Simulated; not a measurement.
## MgSc under changes of volume

One of the cells (23.259 Å³/atom); the others are scaled copies at fixed shape and fractional positions:

```
Sc Mg
1.0
     3.59645    0.00000    0.00000
     0.00000    3.59645    0.00000
     0.00000    0.00000    3.59645
Sc Mg
1 1
Cartesian
  1.7982 1.7982 1.7982
  0.0000 0.0000 0.0000
```

The cell comes from a database or a generator and needn't be the stable form of this composition.

* Program: an electronic-structure code
* Functional: PBE
* Potentials or basis: all-electron LAPW, scalar-relativistic
* Cutoff: 167 eV (chosen from the basis error)
* Basis error allowed: 0.0005 eV/atom
* k mesh: 7 × 7 × 7
* Occupations: fermi-dirac, width 0.05 eV
* Spin: no spin polarisation

```tsv
volume (Å³/atom)	energy over the lowest point (meV/atom)	pressure (GPa)
21.864	13.51	3.4
22.329	5.64	2.2
22.794	?	?
23.259	0.00	0.0
23.724	1.63	-1.0
24.189	5.87	-1.8
24.655	12.47	-2.6
```

Problem. What does the run at 22.794 Å³/atom give?

Solution. Energy over the lowest point 1.24 meV/atom; pressure 1.0 GPa.

Worked out: A Birch-Murnaghan fit of order 3 (a polynomial in V^(-2/3)) to the other rows has its minimum at 23.22 Å³/atom with B0 = V·E''(V) = 50 GPa and B' = 3.8. It gives 1.24 meV/atom at 22.794 Å³/atom, against the run's 1.24, and -dE/dV = 1.0 GPa, against 1.0.

Energies are extrapolated to zero smearing.

Timing: 7 timed runs behind this (PBE single point; inputs of 2 atoms) took 1.6 to 1.7 s of wall time each (median 1.7 s), on one thread of AMD EPYC 9R14 (Zen 4). Launch command: `dft run input.yaml --threads 1 --pin off --max-ram 3072MiB --backend cpu --events-out ev --progress --plain --runs-dir out`. The hosts were shared, so the times are rough. The program was a development build.
